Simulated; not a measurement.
**SO₃: do the settings matter for the field gradients?**

Cell: a COD entry whose atoms were relaxed with PBE, the cell held.

```cif
data_SO3
_symmetry_space_group_name_H-M 'Pna2_1'
_symmetry_Int_Tables_number 33
_cell_length_a 10.8200
_cell_length_b 12.3840
_cell_length_c 5.1910
_cell_angle_alpha 90.000
_cell_angle_beta 90.000
_cell_angle_gamma 90.000
loop_
_atom_site_label
_atom_site_type_symbol
_atom_site_symmetry_multiplicity
_atom_site_Wyckoff_symbol
_atom_site_fract_x
_atom_site_fract_y
_atom_site_fract_z
S1 S 4 a 0.1245 0.0852 0.1988
S5 S 4 a 0.3035 0.9239 0.0484
S9 S 4 a 0.3606 0.1497 0.9911
O13 O 4 a 0.0008 0.1040 0.1193
O17 O 4 a 0.1670 0.0894 0.4579
O21 O 4 a 0.1598 0.9674 0.0676
O25 O 4 a 0.2983 0.8364 0.8725
O29 O 4 a 0.3571 0.9195 0.2987
O33 O 4 a 0.3634 0.0243 0.8801
O37 O 4 a 0.4158 0.1535 0.2395
O41 O 4 a 0.3935 0.2156 0.7784
O45 O 4 a 0.2085 0.1633 0.0120
```

One atom of each set is listed.

Reference run. Computed with an electronic-structure code: DFT, PBE, plane waves and PAW, scalar-relativistic, 420 eV cutoff, Γ-centred 2×2×5 k-points, Fermi–Dirac smearing 0.02 eV.

Q: The input is changed as follows: `basis.ecutwfc`: not typed → 350 eV; `scf.n_extra_bands`: not typed → 16. What happens to V_zz (10²¹ V/m²) and η?

A: 

```tsv
site	V_zz reference	η reference	V_zz changed	η changed
S1	-9.26	0.37	-9.21	0.37
S5	-9.29	0.38	-9.23	0.38
S9	-9.49	0.36	-9.43	0.36
O13	11.95	0.28	11.82	0.28
O17	11.70	0.06	11.57	0.06
O21	16.63	0.88	16.37	0.89
O25	11.89	0.27	11.76	0.27
O29	11.71	0.07	11.58	0.07
O33	16.56	0.90	16.30	0.90
O37	11.61	0.09	11.49	0.09
O41	11.92	0.30	11.79	0.30
O45	16.68	0.89	16.42	0.89
```

The largest change of V_zz is on O21, from 16.63 to 16.37. In per cent, |V_zz| changes by -1 on S, -2 to -1 on O (all sites that start above 0.5). New warnings: cutoff below recommended. In the changed run the cutoff of 350 eV lies below the one recommended for these PAW files, yet the gradients stay close to the reference.

On the reference run: The database positions were far from equilibrium, so the relaxed structure may not be the compound's real one.

Of two timed runs behind this (inputs of 48 atoms), the shorter took 53 s of wall time and the longer 5.7 min, on 4 threads of Arm Neoverse V2. Launch command: `dft run input.yaml --threads 4 --pin off --max-ram 8192MiB --backend cpu --events-out ev --progress --plain --runs-dir out`. The hosts were shared, and the program was a development build.
